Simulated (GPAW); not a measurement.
Runs of GPAW 26.7.0 on BaTiO3. The structure is cubic, space group Pm-3m (No. 221). Conventional cell: a = 4.006 Å, b = 4.006 Å, c = 4.006 Å, α = 90.00°, β = 90.00°, γ = 90.00°. Ba (site symmetry m-3m) has 12 O at 2.83 Å as nearest neighbours. Ti (site symmetry m-3m) has 6 O at 2.00 Å as nearest neighbours. Around O (site symmetry 4/mmm) lie 2 Ti at 2.00 Å. 

```csv
task,level,potentials or basis,cell,k mesh,optimizer,fmax,max steps,target pressure,convergence,gap on the mesh (eV),pressure (GPa)
relaxation of cell and atoms,PBEsol,"PAW data sets generated in the run's folder for this functional, pw",relaxed to 10 GPa,6 × 6 × 6,BFGS,0.02 eV/Å,60,10 GPa,density=1e-05 forces=0.0001,1.86,9.9
relaxation of cell and atoms,PBEsol,"PAW data sets generated in the run's folder for this functional, pw",relaxed to 5 GPa,6 × 6 × 6,BFGS,0.02 eV/Å,60,5 GPa,density=1e-05 forces=0.0001,1.82,5.0
relaxation of cell and atoms,PBEsol,"PAW data sets generated in the run's folder for this functional, pw",relaxed,6 × 6 × 6,BFGS,0.02 eV/Å,60,-,density=1e-05 forces=0.0001,1.77,0.1
relaxation of cell and atoms,PBEsol,"PAW data sets generated in the run's folder for this functional, pw",relaxed to 20 GPa,6 × 6 × 6,BFGS,0.02 eV/Å,60,20 GPa,density=1e-05 forces=0.0001,(c),20.0
relaxation of cell and atoms,PBEsol,"PAW data sets generated in the run's folder for this functional, pw",relaxed to 30 GPa,6 × 6 × 6,BFGS,0.02 eV/Å,60,30 GPa,density=1e-05 forces=0.0001,1.95,30.0
band structure,r2SCAN,"GPAW PAW data sets (gpaw-data 1.2.1), pw",as given,7 × 7 × 7,-,-,-,-,-,2.20,(b)
relaxation of cell and atoms,PBEsol,"PAW data sets generated in the run's folder for this functional, pw",relaxed to 2 GPa,6 × 6 × 6,BFGS,0.02 eV/Å,60,2 GPa,density=1e-05 forces=0.0001,(a),2.2
```

Alike in all rows: no spin polarisation; cutoff (eV) 800; smearing fermi-dirac 0.05 eV.

Problem. Fill in the values left out.

Solution. (a) 1.79; (b) 0.0; (c) 1.94.

Caveats: spin-orbit coupling is left out, which moves the levels of the heavy elements; the real-space grid changes only in steps as the cell moves (some runs); the PAW data sets were made with another functional, which shifts forces and pressure a little (some runs).

A k mesh can miss the band edges, and the runs leave out spin-orbit coupling on Ba.

Runs at the PBE level aren't shown here.

Wall times with 5 atoms in the input: PBEsol cell relaxation (6 runs), 2.4 to 3.7 min each; r2SCAN band structure, 8.6 min. They ran on one thread of Arm Neoverse V1. The times give a sense of scale, and aren't a controlled comparison. The hosts were shared with other jobs, which can slow a run.
